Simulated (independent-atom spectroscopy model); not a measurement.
## Ta₃S₂: microprobe k-ratios

Material: Ta₃S₂, density 10.977 g/cm³ (from a DFT-relaxed cell). k-ratios are calculated against notional pure-element standards by Monte Carlo with 8000 tracks; absorption is included, secondary fluorescence is not, and H to Be give no line.

Input settings:

```yaml
task: "epma"
elements: ["Ta", "S"]
counts: [3, 2]
density: 10.977   # g/cm^3
beam_energy: 15.0   # keV
take_off_angle: 40   # deg
```

Beam 15 keV at normal incidence, take-off angle 40°.

```
 line  mass share (%)  k-ratio  k / mass fraction  escaping fraction  mean depth (nm)
Ta Lα            89.4    0.842               0.94               0.98               98
 S Kα            10.6   0.0784               0.74               0.53              160
```

Run: 0.50 s of CPU time on 1 thread of Intel(R) Xeon(R) Processor @ 2.60GHz (shared host), peak memory 0.87 GiB. The time includes the standards where they had not yet been cached.
